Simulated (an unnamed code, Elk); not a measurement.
## unnamed-code LAPW against Elk on CsI

```
Cs I
1.0
     4.56670    0.00000    0.00000
     0.00000    4.56670    0.00000
     0.00000    0.00000    4.56670
Cs I
1 1
Direct
  0.00000 0.00000 0.00000
  0.50000 0.50000 0.50000
```

Atoms are numbered in the order listed.

The cell is COD entry 9008790, as deposited and not checked against the literature; nothing was relaxed.

No spin–orbit coupling, which matters for the heavy atoms here.

Levels of theory: DFT, PBE, all-electron LAPW, scalar-relativistic (unnamed code); DFT, PBE, all-electron APW+lo, Dirac cores, scalar-relativistic bands (Elk 11.2.3 with local patches).

For LAPW: a Γ-centred 7×7×7 k mesh, Fermi–Dirac smearing of 0.01 eV, basis error target 0.25 meV/atom, no spin polarisation. Elk uses a Γ-centred 5×5×5 k mesh, Fermi–Dirac smearing of 0.0136 eV, R·Kmax = 8 on the mean sphere radius, lmax = 10; local orbitals for empty d or f shells were added to the species files.

Levels are in eV from the valence-band top of each run, named by the unnamed code's filling and matched by band index.

(1) Give the gap or its absence and band levels at some symmetry points as each program finds them.

(2) How closely do the listed levels (all under 8 eV) agree, and where least?

## Answers

(1) Gap: 3.89 eV, indirect from M (0.5, 0.5, 0) to Γ.
| quantity | unnamed code | Elk | difference |
| --- | --- | --- | --- |
| band gap (eV) | 3.889 | 3.895 | +0.006 |
| third level below zero at Γ (0.000, 0.000, 0.000) | -0.085 | -0.085 | 0.000 |
| lowest empty level at Γ (0.000, 0.000, 0.000) | 3.889 | 3.895 | +0.006 |
| third empty level at Γ (0.000, 0.000, 0.000) | 4.196 | 4.198 | +0.002 |
| third level below zero at R (0.500, 0.500, 0.500) | -1.299 | -1.298 | +0.001 |
| lowest empty level at R (0.500, 0.500, 0.500) | 7.189 | 7.194 | +0.005 |
| third level below zero at M (0.500, 0.500, 0.000) | -0.854 | -0.853 | +0.001 |
| lowest empty level at M (0.500, 0.500, 0.000) | 4.260 | 4.261 | +0.001 |
| third empty level at M (0.500, 0.500, 0.000) | 6.117 | 6.121 | +0.004 |

(2) On average within 3 meV; the largest difference is 6 meV, for the lowest empty level at Γ (0.000, 0.000, 0.000). Mesh, smearing or basis can differ between the runs, so the differences give a measure of numerical error and don't rank the programs.

Wall times with 2 atoms in the input: unnamed code, 10 s, on one thread of Intel Xeon 6975P-C (Granite Rapids). Time covers all that its run computed. The hosts were shared with other jobs. The unnamed code was a development build.
